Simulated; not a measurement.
A crystal relaxed with r2SCAN has space group R-3m:H (No. 166) and a = 3.797 Å, c = 18.903 Å.

```
atom  site       x       y       z
  Xx    6c  0.3333  0.6667  0.9082
   O    6c  0.3333  0.6667  0.7879
   F    6c  0.6667  0.3333  0.7029
```

With r2SCAN the valence top lies at k = (-0.042, 0.286, -3/8) and the conduction bottom at k = (-0.010, 0.328, -0.344), 5.493 eV higher; the smallest vertical gap, at k = (-0.010, 0.328, -0.344), is 5.494 eV. Least and direct gap differ so little that the kind isn't settled. HSE06 gives an indirect gap of 6.642 eV, from k = (-0.042, 0.286, -3/8) to k = (-0.010, 0.328, -0.344); the least direct gap is 6.643 eV at k = (-0.010, 0.328, -0.344). Least and direct gap differ so little that the kind isn't settled. Meshes: r2SCAN 8×8×8, HSE06 4×4×4. r2SCAN's ε∞ is 3.3 along x and y, 3.1 along z.

**Question.** Which element is Xx?
A. Sc
B. Y
C. Lu
D. La

**Answer.** B. Xx is Y: YOF (started from an entry of an open crystallographic database). Y is surrounded by 4 O at 2.26–2.27 Å and 4 F at 2.42–2.43 Å; O is surrounded by 4 Y at 2.26–2.27 Å; F is surrounded by 4 Y at 2.42–2.43 Å.

Spin-unpolarised throughout; all numbers are computed.

Where an edge lies off the special points, it is a point of the mesh or the k point where a search put PBE's edge or least direct gap, reused for the other functionals, whose own edges may lie a little apart.

Coordinates of k points refer to the reciprocal vectors of the primitive cell of the runs.

The meshes of the hybrids are coarse, so their gaps aren't converged to the digits shown.

For a response run the program warns that the ground state's bands aren't all converged, so ε∞ carries an extra error.

Timing: 8 timed runs behind this (inputs of 6 atoms) needed 3.9 to 83 s of wall time each (median 37 s), on 2 threads of AMD EPYC 7R13 (Zen 3), plus one NVIDIA H100 GPU for 3 of the runs. Of these: PBE band structure, 5 s on 2 threads; r2SCAN single point, 7.9 s on 2 threads; PBE relaxation, 28 s on 2 threads; r2SCAN relaxation, 47 s on 2 threads; HSE06 single point, 51 s on one NVIDIA H100 GPU, with 2 threads. This isn't a like-for-like benchmark. The hosts were shared, and the program was a development build.
